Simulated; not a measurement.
# CsSnBr3: the cell at several levels of theory

How does the equilibrium cell of CsSnBr3 in the cubic perovskite structure depend on the functional? It is relaxed with PBE, r2SCAN, PBEsol and LDA. This is a trial cell built on a prototype, not taken from a measured structure, and it needn't be the compound's ground state.

The runs shown are made with an electronic-structure code. PAW datasets, plane waves, zero pressure. Note: simulated data, non-magnetic, for a generated structure that need not be the stable one.

## Step 1: Starting point

This is the cell as the run starts from it, not yet at rest; its lengths are not the crystal's.

Space group Pm-3m (No. 221), cubic; conventional cell a = 5.189 Å, 27.95 Å³ an atom. Near Cs stand 12 Br at 3.67 Å; near Sn stand 6 Br at 2.59 Å; near Br stand 2 Sn at 2.59 Å and 4 Cs at 3.67 Å.

As a file:

```cif
data_structure
_symmetry_space_group_name_H-M 'Pm-3m'
_symmetry_Int_Tables_number 221
_cell_length_a 5.1895
_cell_length_b 5.1895
_cell_length_c 5.1895
_cell_angle_alpha 90.000
_cell_angle_beta 90.000
_cell_angle_gamma 90.000
_cell_volume 139.76
loop_
_atom_site_label
_atom_site_type_symbol
_atom_site_symmetry_multiplicity
_atom_site_Wyckoff_symbol
_atom_site_fract_x
_atom_site_fract_y
_atom_site_fract_z
_atom_site_occupancy
Cs1 Cs 1 a 0.00000 0.00000 0.00000 1
Sn1 Sn 1 b 0.50000 0.50000 0.50000 1
Br1 Br 3 c 0.50000 0.50000 0.00000 1
```

## Step 2: Relaxation with PBE

Input file input.yaml:

```yaml
crystal:
  lattice:
    - [5.1895, 0.0, 0.0]
    - [0.0, 5.1895, 0.0]
    - [0.0, 0.0, 5.1895]
  atoms:
    - { symbol: Cs, position: [0.0, 0.0, 0.0] }
    - { symbol: Sn, position: [0.5, 0.5, 0.5] }
    - { symbol: Br, position: [0.5, 0.5, 0.0] }
    - { symbol: Br, position: [0.5, 0.0, 0.5] }
    - { symbol: Br, position: [0.0, 0.5, 0.5] }
kpoints:
  mp_grid: { grid: [4, 4, 4] }
hamiltonian:
  xc: pbe
scf:
  occupations: { method: fermi_dirac, width: 0.02 }
relax:
  f_tol: 0.005
  cell: {}
```

Command:

```bash
$ dft run input.yaml --threads 4 --pin off --max-ram 7372MiB --backend cpu --events-out ev --progress --plain --runs-dir out
```

Further steps of the session: r2SCAN: cell and atoms; Relaxation with PBEsol; Relaxing with LDA.

What does the calculation give? Wanted: for each run, a; volume; space group; SCF geometries.

The runs gave:

| level | a (Å) | volume (Å³/atom) | space group | SCF geometries |
| --- | --- | --- | --- | --- |
| PBE | 5.907 | 41.230 | Pm-3m | 8 |
| r2SCAN | 5.841 | 39.859 | Pm-3m | 4 |
| PBEsol | 5.782 | 38.667 | Pm-3m | 5 |
| LDA | 5.677 | 36.587 | Pm-3m | 5 |

In words: The first relaxation changed the volume by +47.5 % from the start. The volume runs from LDA (least) to PBE (most), a spread of 12.7 %, or 4.1 % in length if all axes shared it alike. A measured a is 5.7848 Å (powder; “Effect of aliovalent bismuth substitution on structure and optical properties of CsSnBr3”, 2023, pmc:10115781); the misses are PBE +2.1 %, r2SCAN +1.0 %, PBEsol -0.0 %, LDA -1.9 %. 3 values of this kind are on record (5.7848 to 5.8031 Å); this one was drawn at random. The calculation is for a static lattice, without the thermal expansion and zero-point motion that a measured cell holds.

**Sources of the measured values.**

“Effect of aliovalent bismuth substitution on structure and optical properties of CsSnBr3”, 2023, pmc:10115781 reports, for a powder of CsSnBr3: lattice constant a 5.7848 ± 0.0006 Å.

Wall-clock times with 5 atoms in the input: LDA relaxation, 3.1 s; PBEsol relaxation, 3.5 s; PBE relaxation, 4.5 s; r2SCAN relaxation, 6.9 s. They ran on 4 threads of Intel Xeon 6975P-C (Granite Rapids). This isn't a like-for-like benchmark. The hosts were shared, so the times are rough. The program was a development build.
